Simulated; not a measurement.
Density of states of CuAgSe

```
CELL_PARAMETERS angstrom
4.07000 0.00000 0.00000
0.00000 4.10500 0.00000
0.00000 0.00000 6.31000
ATOMIC_POSITIONS crystal
Cu 0.00000 0.50000 0.10500
Cu 0.50000 0.00000 0.89500
Ag 0.50000 0.50000 0.44900
Ag 0.00000 0.00000 0.55100
Se 0.50000 0.50000 0.87300
Se 0.00000 0.00000 0.12700
```

The geometry is COD entry 9008069, unchecked; take it as a test cell.

The calculation used an electronic-structure code, DFT, PBE, all-electron LAPW, scalar-relativistic.

Settings: a Γ-centred 9×8×6 k mesh, Fermi–Dirac smearing of 0.05 eV, basis error target 1 meV/atom, no spin polarisation.

States per eV and cell, averaged over 0.4 eV, from -5.8 to 4.0 eV, with energies (bin centres) from the Fermi level; empty bins are left out. The partial columns, the largest 4 alone, are projections on Löwdin-orthogonalised atomic shells (those that the program's projection atoms carry: the occupied ones and, for some elements, an empty d or f shell; other empty shells have no column), summed over atoms of an element. Weights on diffuse s and p shells depend on that basis and aren't pure angular character.

```tsv
E (eV)	total	Ag 4d	Cu 3d	Se 4p	Ag 5s
-5.7	8.63	1.99	3.00	3.29	0.19
-5.3	7.62	3.63	1.83	1.75	0.26
-4.9	11.79	8.26	2.24	0.75	0.38
-4.5	13.01	9.08	3.13	0.40	0.19
-4.1	16.49	12.55	3.36	0.28	0.15
-3.7	12.03	6.64	4.75	0.33	0.18
-3.3	19.21	3.56	14.75	0.41	0.21
-2.9	7.93	0.87	5.34	0.89	0.26
-2.5	4.27	0.46	2.20	1.16	0.12
-2.1	2.56	0.25	1.07	0.93	0.14
-1.7	1.91	0.15	0.77	0.67	0.14
-1.3	1.52	0.07	0.60	0.50	0.12
-0.9	3.12	0.16	0.93	1.31	0.34
-0.5	3.65	0.16	0.97	1.86	0.29
-0.1	2.16	0.08	0.52	1.25	0.16
0.3	1.76	0.07	0.15	0.77	0.59
0.7	2.28	0.10	0.18	0.73	0.92
1.1	1.87	0.07	0.16	0.52	0.77
1.5	2.06	0.04	0.17	0.46	0.90
1.9	1.93	0.04	0.08	0.30	0.77
2.3	0.57	0.01	0.02	0.07	0.11
2.7	2.03	0.02	0.06	0.21	0.23
3.1	2.38	0.03	0.04	0.21	0.17
3.5	2.27	0.02	0.03	0.15	0.11
3.9	2.11	0.01	0.02	0.11	0.08
```

Q: Where is the centre of the filled Ag 4d states between -14 eV and the top of the filled states?

A: -4.34 eV from the Fermi level.

The run behind this (6 atoms in its input) took 3.8 min of wall time on 2 threads (processor not recorded). The program was a development build.
